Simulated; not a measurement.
Starting structure, F put at a bridge S-S site (MoS$_{2}$, R-3m (No. 166), (0 0 1) face):

```xyz
7
Lattice="3.1335 0.0000 0.0000 -1.5667 2.7137 0.0000 0.0000 0.0000 28.1647" Properties=species:S:1:pos:R:3 pbc="T T T"
S     0.0000    0.0000    8.5000
Mo    1.5667    0.9046   10.1029
S     0.0000    1.8091   11.7058
S     1.5667    0.9046   14.4743
Mo    0.0000    1.8091   16.0807
S     0.0000    0.0000   17.6885
F     0.0000    2.7137   18.1085
```

Theory: DFT PBE+D3(BJ), scalar-relativistic, plane waves, PAW. Settings: cutoff 420 eV, Γ-centred mesh 9×9×1 on the computed 7-atom cell, Gaussian smearing of 0.10 eV; no spin polarisation. A dipole correction removes the field between periodic images along c.

Atoms 1, 2, 3 (counted from 1) are held. The cell is fixed. Force threshold 0.03 eV/Å.

| step | E − E_final (eV) | largest force (eV/Å) |
| --- | --- | --- |
| 1 | 4.367 | 5.586 |
| 2 | 3.298 | 4.571 |
| 3 | 2.307 | 4.736 |
| 4 | 1.211 | 4.391 |
| 5 | 0.204 | 1.488 |
| 6 | 0.107 | 1.727 |
| 7 | 0.022 | 0.284 |
| 8 | 0.003 | 0.158 |
| 9 | 0.000 | 0.028 |
| 10 | 0.000 | 0.028 |
| 11 | 0.000 | 0.007 |

Problem. What is the final structure?

Solution.
```xyz
7
Lattice="3.1335 0.0000 0.0000 -1.5667 2.7137 0.0000 0.0000 0.0000 28.1647" Properties=species:S:1:pos:R:3 pbc="T T T"
S     0.0000    0.0000    8.5000
Mo    1.5667    0.9046   10.1029
S     0.0000    1.8091   11.7058
S     1.5667    0.9199   14.5490
Mo    0.0000    1.7419   16.1272
S     0.0000    0.1199   17.7636
F     0.0000    3.1758   19.1686
```

The end is the local minimum or symmetric point that this start leads to.

Spin polarisation was left out, and a magnetic state may lie lower.

The reference crystal is a form of MoS2, which isn't its usual structure.

Cost: 1 run of about 4.3 core-minutes, on AMD EPYC 7R43 (Zen 3) (shared hosts).